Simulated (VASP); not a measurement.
A calculation with VASP 6.6.1 of K2RhF6 (native input, structure from a POSCAR):

Contents of INCAR:

```
  PREC = Accurate
  ENCUT = 520
  EDIFF = 1E-7
  ISMEAR = 0
  SIGMA = 0.02
  LREAL = False
  LASPH = True
  NELM = 100
  ALGO = Normal
  ISIF = 2
  LWAVE = False
  LCHARG = False
  GGA = PE
```

KPOINTS

```
Automatic mesh
0
Gamma
  6 6 6
```

The input POSCAR:

```
K2RhF6
1.0
    5.6952615449      0.0000000000      0.0000000000
   -2.8476307724      4.9322411791      0.0000000000
    0.0000000000      0.0000000000      4.6070271100
Rh K F
1 2 6
Direct
    0.0000000000      0.0000000000      0.0000000000
    0.6666666667      0.3333333333      0.2879619000
    0.3333333333      0.6666666667      0.7120381000
    0.6742233200      0.8371116600      0.2294937400
    0.1628883400      0.3257766800      0.2294937400
    0.1628883400      0.8371116600      0.2294937400
    0.3257766800      0.1628883400      0.7705062600
    0.8371116600      0.6742233200      0.7705062600
    0.8371116600      0.1628883400      0.7705062600
```

Potentials or basis: VASP PAW PBE potentials, release 64 (Rh_pv, K_sv, F).

Command:

```bash
$ cat potpaw_PBE.64/Rh_pv/POTCAR potpaw_PBE.64/K_sv/POTCAR potpaw_PBE.64/F/POTCAR > POTCAR
$ mpirun -np 1 vasp_std > vasp.out
```

The cell comes from a database or a generator and needn't be the stable form of this composition.

Task: Write the same calculation in another form: ASE script, structure from a POSCAR.

Result: As run:

Contents of run.py:

```python
from ase.calculators.vasp import Vasp
from ase.dft.bandgap import bandgap
from ase.io import read

atoms = read('POSCAR')
calc = Vasp(
    directory='calc',
    xc='pbe',
    pp='PBE',
    setups='materialsproject',
    prec='Accurate',
    encut=520,
    ediff=1e-06,
    ismear=0,
    sigma=0.02,
    lreal=False,
    lasph=True,
    nelm=80,
    algo='Fast',
    isif=2,
    lwave=False,
    lcharg=False,
    kpts=[6, 6, 6],
    gamma=True,
    nbands=48,
)
atoms.calc = calc

print('energy (eV):', atoms.get_potential_energy())
print('free energy (eV):', atoms.get_potential_energy(force_consistent=True))
print('forces (eV/A):')
print(atoms.get_forces())
print('stress (eV/A^3, Voigt):', atoms.get_stress())
print('Fermi level (eV):', calc.get_fermi_level())
gap, top, bottom = bandgap(calc)
print('band gap (eV):', gap, 'from (spin, k, band)', top, 'to', bottom)
```

POSCAR

```
K2RhF6
1.0
    5.6952615449      0.0000000000      0.0000000000
   -2.8476307724      4.9322411791      0.0000000000
    0.0000000000      0.0000000000      4.6070271100
Rh K F
1 2 6
Direct
    0.0000000000      0.0000000000      0.0000000000
    0.6666666667      0.3333333333      0.2879619000
    0.3333333333      0.6666666667      0.7120381000
    0.6742233200      0.8371116600      0.2294937400
    0.1628883400      0.3257766800      0.2294937400
    0.1628883400      0.8371116600      0.2294937400
    0.3257766800      0.1628883400      0.7705062600
    0.8371116600      0.6742233200      0.7705062600
    0.8371116600      0.1628883400      0.7705062600
```

Potentials or basis: VASP PAW PBE potentials, release 64 (Rh_pv, K_sv, F).

Launch:

```sh
$ python run.py
```

Both were run:

|  | native input, structure from a POSCAR | ASE script, structure from a POSCAR |
| --- | --- | --- |
| Pressure | 3.7 GPa | 3.7 GPa |
| Largest force | 0.265 eV/Å | 0.265 eV/Å |
| Band gap on the k mesh | none (metal or under the smearing width) | none (metal or under the smearing width) |

Keys that steer only the numerical path or the files written may differ.

Caveat: an odd number of electrons without spin polarisation forces a metal; a magnetic or distorted state may lie lower.

Time and hardware: of two timed runs behind this (PBE single point; inputs of 9 atoms), the shorter took 2.1 min of wall time and the longer 2.6 min, on one MPI rank of Intel Xeon 6975P-C (Granite Rapids). The hosts were shared with other jobs, which can slow a run.
